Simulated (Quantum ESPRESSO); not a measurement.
The system is Mo2C.

```
Mo C
1.0
     3.05605    0.00000    0.00000
    -1.52802    2.64662    0.00000
     0.00000    0.00000    4.63896
Mo C
2 1
Direct
  0.66667 0.33333 0.75023
  0.33333 0.66667 0.24977
  0.00000 0.00000 0.50000
```

The cell comes from a database or a generator and needn't be the stable form of this composition.

Base run:

* Program: Quantum ESPRESSO 7.5
* Functional: PBEsol
* Potentials or basis: GBRV 1.5 PBEsol
* Cutoff: 612 eV
* Density cutoff: 4898 eV
* k mesh: 10 × 10 × 6
* Occupations: fermi-dirac, width 0.05 eV
* Spin: no spin polarisation
* Hubbard terms: Mo d U = 1 eV

Its results: band gap on the k mesh none (metal or under the smearing width); pressure -6.5 GPa; largest force 0.127 eV/Å.

The run is repeated on the same cell with these changes: hubbard terms from Mo d U = 1 eV to Mo d U = 8 eV. What comes out?

Band gap on the k mesh none (metal or under the smearing width); pressure -1.3 GPa; largest force 0.180 eV/Å.

Caveats: U without spin polarisation on a metal has little footing; the U is typed as a test and isn't derived for this compound.

Run times: of two timed runs behind this (PBEsol+U single point; inputs of 3 atoms), the shorter needed 52 s of wall time and the longer 99 s, on 2 MPI ranks of Intel Xeon at 2.5 GHz (Skylake/Cascade Lake). The hosts were shared with other jobs, which can slow a run.
